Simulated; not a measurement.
A calculation with the unnamed code. Plane-wave DFT: natural occupations of the f shells on orthogonalised atomic orbitals at the end of the run, rising, by spin; atoms or cell relaxed as the task says.

```
cell
1.0
     5.5121    0.0000    0.0000
     0.0000    5.5121    0.0000
     0.0000    0.0000    5.5121
Eu O Ti
3 7 2
Direct
  0.6664 0.7910 0.3859
  0.8299 0.3577 0.9131
  0.2461 0.8113 0.9629
  0.1545 0.2129 0.6700
  0.3744 0.0353 0.3081
  0.6585 0.0638 0.6880
  0.5054 0.5583 0.7256
  0.7290 0.3912 0.3444
  0.1947 0.4659 0.1821
  0.9198 0.9884 0.1453
  0.0480 0.2354 0.3536
  0.4779 0.2784 0.5398
```

Starting moments (μB): Eu number 1 7.19, Eu number 2 7.19, Eu number 3 7.19, Ti number 1 0.16, Ti number 2 0.16; others 0.

cell charge: 0 e
spin: collinear
scf start: atoms
lower state search: off
functional: PBE
wave cutoff: 420 eV
k mesh: 1, 1, 1
k shift: 0, 0, 0 mesh steps
gaussian smearing: 0.05 eV
task: relax cell and atoms

Q: How are the f shells occupied at the end?

A: 

```
shell atom  shell element  shell spin  shell occupation 1 (e)  shell occupation 2 (e)  shell occupation 3 (e)  shell occupation 4 (e)  shell occupation 5 (e)  shell occupation 6 (e)  shell occupation 7 (e)
         1             Eu          up                    0.83                    0.98                    0.98                    0.99                    0.99                       1                       1
         1             Eu        down                       0                       0                       0                    0.01                    0.01                    0.01                    0.02
         2             Eu          up                    0.79                    0.98                    0.98                    0.99                    0.99                       1                       1
         2             Eu        down                       0                       0                       0                    0.01                    0.01                    0.01                    0.01
         3             Eu          up                    0.83                    0.98                    0.98                    0.99                    0.99                       1                       1
         3             Eu        down                       0                       0                       0                    0.01                    0.01                    0.01                    0.02
```

Caveats: 4f shell without a U, which puts 4f levels too near the Fermi level; coarse k mesh; occupations loosely converged; open f or d shells may hold a state above the lowest.

Time and hardware: of two timed runs behind this (PBE cell relaxation; inputs of 12 atoms), the shorter took 61 s of wall time and the longer 13 min, on 8 threads of Arm Neoverse V1. Launch command: `dft run input.yaml --threads 8 --pin off --max-ram 14336MiB --backend cpu --events-out ev --progress --plain --runs-dir out`. The hosts were shared, and the program was a development build.
